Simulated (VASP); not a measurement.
# GaP: molecular dynamics at constant pressure

GaP, F-43m (no. 216), 512 atoms in the cell. PBE, molecular dynamics; PAW potentials Ga, P (PBE set).

Ensemble: NpT; Target temperature (K): 500; Forces from: machine-learned force field; Force field trained on: 32 atoms, 2x2x2 mesh.

## Input

INCAR:
```
ML_LMLFF = T
ML_MODE = run
IBRION = 0
ISYM = 0
ML_OUTBLOCK = 10
TEBEG = 500
TEEND = 500
MDALGO = 3
ISIF = 3
LANGEVIN_GAMMA = 5 5
LANGEVIN_GAMMA_L = 5
PMASS = 500
NSW = 80000
POTIM = 1.0
RANDOM_SEED = 751620 0 0
```

KPOINTS:
```
k-points
0
Gamma
  1 1 1
```

POSCAR:
```
GaP
1.0
   21.8020000000      0.0000000000      0.0000000000
    0.0000000000     21.8020000000      0.0000000000
    0.0000000000      0.0000000000     21.8020000000
Ga P
256 256
Direct
    0.0000000000      0.0000000000      0.0000000000
    0.0000000000      0.0000000000      0.2500000000
    0.0000000000      0.0000000000      0.5000000000
    0.0000000000      0.0000000000      0.7500000000
    0.0000000000      0.2500000000      0.0000000000
    0.0000000000      0.2500000000      0.2500000000
    0.0000000000      0.2500000000      0.5000000000
    0.0000000000      0.2500000000      0.7500000000
    0.0000000000      0.5000000000      0.0000000000
    0.0000000000      0.5000000000      0.2500000000
    0.0000000000      0.5000000000      0.5000000000
    0.0000000000      0.5000000000      0.7500000000
    0.0000000000      0.7500000000      0.0000000000
    0.0000000000      0.7500000000      0.2500000000
    0.0000000000      0.7500000000      0.5000000000
    0.0000000000      0.7500000000      0.7500000000
    0.2500000000      0.0000000000      0.0000000000
    0.2500000000      0.0000000000      0.2500000000
    0.2500000000      0.0000000000      0.5000000000
    0.2500000000      0.0000000000      0.7500000000
    0.2500000000      0.2500000000      0.0000000000
    0.2500000000      0.2500000000      0.2500000000
    0.2500000000      0.2500000000      0.5000000000
    0.2500000000      0.2500000000      0.7500000000
    0.2500000000      0.5000000000      0.0000000000
    0.2500000000      0.5000000000      0.2500000000
    0.2500000000      0.5000000000      0.5000000000
    0.2500000000      0.5000000000      0.7500000000
    0.2500000000      0.7500000000      0.0000000000
    0.2500000000      0.7500000000      0.2500000000
    0.2500000000      0.7500000000      0.5000000000
    0.2500000000      0.7500000000      0.7500000000
    0.5000000000      0.0000000000      0.0000000000
    0.5000000000      0.0000000000      0.2500000000
    0.5000000000      0.0000000000      0.5000000000
    0.5000000000      0.0000000000      0.7500000000
    0.5000000000      0.2500000000      0.0000000000
    0.5000000000      0.2500000000      0.2500000000
    0.5000000000      0.2500000000      0.5000000000
    0.5000000000      0.2500000000      0.7500000000
    0.5000000000      0.5000000000      0.0000000000
    0.5000000000      0.5000000000      0.2500000000
    0.5000000000      0.5000000000      0.5000000000
    0.5000000000      0.5000000000      0.7500000000
    0.5000000000      0.7500000000      0.0000000000
    0.5000000000      0.7500000000      0.2500000000
    0.5000000000      0.7500000000      0.5000000000
    0.5000000000      0.7500000000      0.7500000000
    0.7500000000      0.0000000000      0.0000000000
    0.7500000000      0.0000000000      0.2500000000
    0.7500000000      0.0000000000      0.5000000000
    0.7500000000      0.0000000000      0.7500000000
    0.7500000000      0.2500000000      0.0000000000
    0.7500000000      0.2500000000      0.2500000000
    0.7500000000      0.2500000000      0.5000000000
    0.7500000000      0.2500000000      0.7500000000
    0.7500000000      0.5000000000      0.0000000000
    0.7500000000      0.5000000000      0.2500000000
    0.7500000000      0.5000000000      0.5000000000
    0.7500000000      0.5000000000      0.7500000000
    0.7500000000      0.7500000000      0.0000000000
    0.7500000000      0.7500000000      0.2500000000
    0.7500000000      0.7500000000      0.5000000000
    0.7500000000      0.7500000000      0.7500000000
    0.0000000000      0.1250000000      0.1250000000
    0.0000000000      0.1250000000      0.3750000000
    0.0000000000      0.1250000000      0.6250000000
    0.0000000000      0.1250000000      0.8750000000
    0.0000000000      0.3750000000      0.1250000000
[... 391 lines left out ...]
    0.1875000000      0.9375000000      0.0625000000
    0.1875000000      0.9375000000      0.3125000000
    0.1875000000      0.9375000000      0.5625000000
    0.1875000000      0.9375000000      0.8125000000
    0.4375000000      0.1875000000      0.0625000000
    0.4375000000      0.1875000000      0.3125000000
    0.4375000000      0.1875000000      0.5625000000
    0.4375000000      0.1875000000      0.8125000000
    0.4375000000      0.4375000000      0.0625000000
    0.4375000000      0.4375000000      0.3125000000
    0.4375000000      0.4375000000      0.5625000000
    0.4375000000      0.4375000000      0.8125000000
    0.4375000000      0.6875000000      0.0625000000
    0.4375000000      0.6875000000      0.3125000000
    0.4375000000      0.6875000000      0.5625000000
    0.4375000000      0.6875000000      0.8125000000
    0.4375000000      0.9375000000      0.0625000000
    0.4375000000      0.9375000000      0.3125000000
    0.4375000000      0.9375000000      0.5625000000
    0.4375000000      0.9375000000      0.8125000000
    0.6875000000      0.1875000000      0.0625000000
    0.6875000000      0.1875000000      0.3125000000
    0.6875000000      0.1875000000      0.5625000000
    0.6875000000      0.1875000000      0.8125000000
    0.6875000000      0.4375000000      0.0625000000
    0.6875000000      0.4375000000      0.3125000000
    0.6875000000      0.4375000000      0.5625000000
    0.6875000000      0.4375000000      0.8125000000
    0.6875000000      0.6875000000      0.0625000000
    0.6875000000      0.6875000000      0.3125000000
    0.6875000000      0.6875000000      0.5625000000
    0.6875000000      0.6875000000      0.8125000000
    0.6875000000      0.9375000000      0.0625000000
    0.6875000000      0.9375000000      0.3125000000
    0.6875000000      0.9375000000      0.5625000000
    0.6875000000      0.9375000000      0.8125000000
    0.9375000000      0.1875000000      0.0625000000
    0.9375000000      0.1875000000      0.3125000000
    0.9375000000      0.1875000000      0.5625000000
    0.9375000000      0.1875000000      0.8125000000
    0.9375000000      0.4375000000      0.0625000000
    0.9375000000      0.4375000000      0.3125000000
    0.9375000000      0.4375000000      0.5625000000
    0.9375000000      0.4375000000      0.8125000000
    0.9375000000      0.6875000000      0.0625000000
    0.9375000000      0.6875000000      0.3125000000
    0.9375000000      0.6875000000      0.5625000000
    0.9375000000      0.6875000000      0.8125000000
    0.9375000000      0.9375000000      0.0625000000
    0.9375000000      0.9375000000      0.3125000000
    0.9375000000      0.9375000000      0.5625000000
    0.9375000000      0.9375000000      0.8125000000
```

Commands:
```
cat potpaw_PBE.64/Ga/POTCAR potpaw_PBE.64/P/POTCAR > POTCAR
cp ../ML_FF ML_FF
mpirun -np 8 vasp_std > vasp.out
```

## Result

- Mean volume (Å³/atom): 21.405
- Mean temperature of atoms and cell together (K): 498
- Standard error of the mean temperature (K): 0.8
- Relative fluctuation of the kinetic energy: 0.037
- Canonical value of that fluctuation: 0.036
- Bulk modulus from volume fluctuations (GPa): 68
- Force error on the training data (eV/Å): 0.013
- Energy error on the training data (eV/atom): 0.0003

Course of the run:

| Time (fs) | Temperature (K) | Potential energy less the first (meV/atom) | Volume (Å³/atom) |
|---|---|---|---|
| 10 | 407 | 0.0 | 20.276 |
| 6060 | 503 | 42.9 | 21.375 |
| 12110 | 484 | 47.5 | 21.306 |
| 18160 | 532 | 44.6 | 21.476 |
| 24880 | 510 | 40.2 | 21.275 |
| 30930 | 483 | 45.2 | 21.346 |
| 36980 | 514 | 39.2 | 21.197 |
| 43030 | 525 | 48.3 | 21.401 |
| 49080 | 511 | 44.8 | 21.314 |
| 55130 | 493 | 45.9 | 21.405 |
| 61850 | 488 | 41.7 | 21.432 |
| 67900 | 498 | 44.2 | 21.382 |
| 73950 | 502 | 45.9 | 21.342 |
| 80000 | 495 | 45.6 | 21.343 |

REPORT:
```
MDALGO =   3
        LANGEVIN_GAMMA =     5.000    5.000
      LANGEVIN_GAMMA_L =     5.000
               SCALING =       0
                 CNEXP =     9.000   14.000
                 PMASS =   500.00000
   LATTICE_CONSTRAINTS =   T T T (X,Y,Z) = 9 degree(s) of freedom
           RANDOM_SEED =            751620                0                0

   original number of atomic DOF:       1536
   number of independent constraints:      0
   number of active DOF:                1536

  Atomic velocities initialized by STEP_tb

  Lattice velocities initialized by STEP_tb

========================================
         MD step No.      10
========================================

   p_b>      0.000     38.989      2.792     41.781

   t_b>    500.000    398.454   1831.934    406.804

  >Energies
                    E_tot             E_pot             E_kin               EPS                ES
   e_b>   -0.22986013E+04   -0.23256819E+04    0.27080677E+02    0.00000000E+00    0.00000000E+00

           RANDOM_SEED =            751620            33990                0

[... steps left out ...]

========================================
         MD step No.   80000
========================================

   p_b>      0.000     -1.242      3.215      1.973

   t_b>    500.000    496.031    317.709    494.992

  >Energies
                    E_tot             E_pot             E_kin               EPS                ES
   e_b>   -0.22693780E+04   -0.23023293E+04    0.32951278E+02    0.00000000E+00    0.00000000E+00

           RANDOM_SEED =            751620           203098              247
```

OSZICAR:
```
10 T=   407. E= -.22986013E+04 F= -.23256819E+04 E0= -.23256819E+04  EK= 0.27081E+02 SP= 0.00E+00 SK= 0.00E+00
     20 T=   264. E= -.22977838E+04 F= -.23153884E+04 E0= -.23153884E+04  EK= 0.17605E+02 SP= 0.00E+00 SK= 0.00E+00
     30 T=   274. E= -.22962488E+04 F= -.23144828E+04 E0= -.23144828E+04  EK= 0.18234E+02 SP= 0.00E+00 SK= 0.00E+00
     40 T=   361. E= -.22953697E+04 F= -.23193754E+04 E0= -.23193754E+04  EK= 0.24006E+02 SP= 0.00E+00 SK= 0.00E+00
     50 T=   380. E= -.22944726E+04 F= -.23197636E+04 E0= -.23197636E+04  EK= 0.25291E+02 SP= 0.00E+00 SK= 0.00E+00
     60 T=   316. E= -.22939457E+04 F= -.23149972E+04 E0= -.23149972E+04  EK= 0.21051E+02 SP= 0.00E+00 SK= 0.00E+00
     70 T=   287. E= -.22922777E+04 F= -.23113609E+04 E0= -.23113609E+04  EK= 0.19083E+02 SP= 0.00E+00 SK= 0.00E+00
     80 T=   324. E= -.22899622E+04 F= -.23115324E+04 E0= -.23115324E+04  EK= 0.21570E+02 SP= 0.00E+00 SK= 0.00E+00
     90 T=   359. E= -.22885640E+04 F= -.23124415E+04 E0= -.23124415E+04  EK= 0.23878E+02 SP= 0.00E+00 SK= 0.00E+00
    100 T=   350. E= -.22874378E+04 F= -.23107658E+04 E0= -.23107658E+04  EK= 0.23328E+02 SP= 0.00E+00 SK= 0.00E+00
[... left out ...]
  67690 T=   525. E= -.22690977E+04 F= -.23040470E+04 E0= -.23040470E+04  EK= 0.34949E+02 SP= 0.00E+00 SK= 0.00E+00
  69740 T=   485. E= -.22716763E+04 F= -.23039422E+04 E0= -.23039422E+04  EK= 0.32266E+02 SP= 0.00E+00 SK= 0.00E+00
  71800 T=   525. E= -.22669381E+04 F= -.23018908E+04 E0= -.23018908E+04  EK= 0.34953E+02 SP= 0.00E+00 SK= 0.00E+00
  73850 T=   507. E= -.22680170E+04 F= -.23017575E+04 E0= -.23017575E+04  EK= 0.33740E+02 SP= 0.00E+00 SK= 0.00E+00
  75900 T=   493. E= -.22707810E+04 F= -.23035987E+04 E0= -.23035987E+04  EK= 0.32818E+02 SP= 0.00E+00 SK= 0.00E+00
  77950 T=   501. E= -.22706883E+04 F= -.23040201E+04 E0= -.23040201E+04  EK= 0.33332E+02 SP= 0.00E+00 SK= 0.00E+00
  80000 T=   495. E= -.22693780E+04 F= -.23023293E+04 E0= -.23023293E+04  EK= 0.32951E+02 SP= 0.00E+00 SK= 0.00E+00
```

Limits: the forces come from a machine-learned force field (ML_FF) trained on 32 atoms, 2x2x2 mesh in a run that isn't shown, not from a calculation at each step.

VASP 6.6.1 took 1465 s on 8 cores (Intel Xeon Platinum 8259CL @ 2.50GHz (Skylake/Cascade Lake)), a shared host.
